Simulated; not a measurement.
Runs of the program on InBi. It takes space group P4/nmm (No. 129, tetragonal). Conventional cell: a = 4.959 Å, b = 4.959 Å, c = 4.840 Å, α = 90.00°, β = 90.00°, γ = 90.00°. Around Bi (site symmetry 4mm) lie 4 In at 3.12 Å. Around In (site symmetry -4m2) lie 4 Bi at 3.12 Å and 4 In at 3.51 Å.

| task | level | cell | k mesh | cutoff (eV) | atoms under strain | gap on the mesh (eV) | pressure (GPa) |
| --- | --- | --- | --- | --- | --- | --- | --- |
| phonons | r2SCAN | as given | 5 × 5 × 5 | 500 | - | none | - |
| elastic constants | PBEsol | as given | 5 × 5 × 5 | 420 | clamped | none | -0.8 |
| relaxation of cell and atoms | BLYP+D3(BJ) | relaxed | 6 × 6 × 6 | 420 | - | none | 0.0 |
| elastic constants | LDA | as given | 5 × 5 × 5 | 420 | relaxed | none | (a) |
| phonons | LDA | as given | 5 × 5 × 5 | 420 | - | none | - |

Alike in all rows: potentials or basis built-in PAW; no spin polarisation; smearing fermi-dirac 0.05 eV.

Problem. Estimate the missing entries.

Solution. (a) -2.2.

Caveats: spin-orbit coupling is left out, which moves the levels of the heavy elements; the PAW data sets come from PBE, with cores solved anew for the run's functional, which leaves a small shift of forces and pressure; elastic constants of metals need much finer meshes, so these are rough (some runs); the plane-wave basis is chosen anew once the cell has moved, so the energies of steps on either side of that aren't comparable (some runs); pairwise dispersion overbinds metals, which lowers pressure and volume (some runs).

A k mesh can miss the band edges, and the runs leave out spin-orbit coupling on Bi, In.

A gap of «none» marks a metal or a gap under the smearing width.

Runs at the PBE level aren't shown here.

Wall-clock times: BLYP+D3(BJ) cell relaxation (4 atoms), 51 s; PBEsol elastic-constant run (4 atoms), 69 s; LDA phonon run, 77 s; LDA elastic-constant run (4 atoms), 3.6 min; r2SCAN phonon run, 6.8 min. They ran on 2 threads of AMD EPYC (Zen 3). Launch command: `dft run input.yaml --threads 2 --pin off --max-ram 5120MiB --backend cpu --events-out ev --progress --plain --runs-dir out`. The times give a sense of scale, and aren't a controlled comparison. The hosts were shared, so the times are rough. The program was a development build.
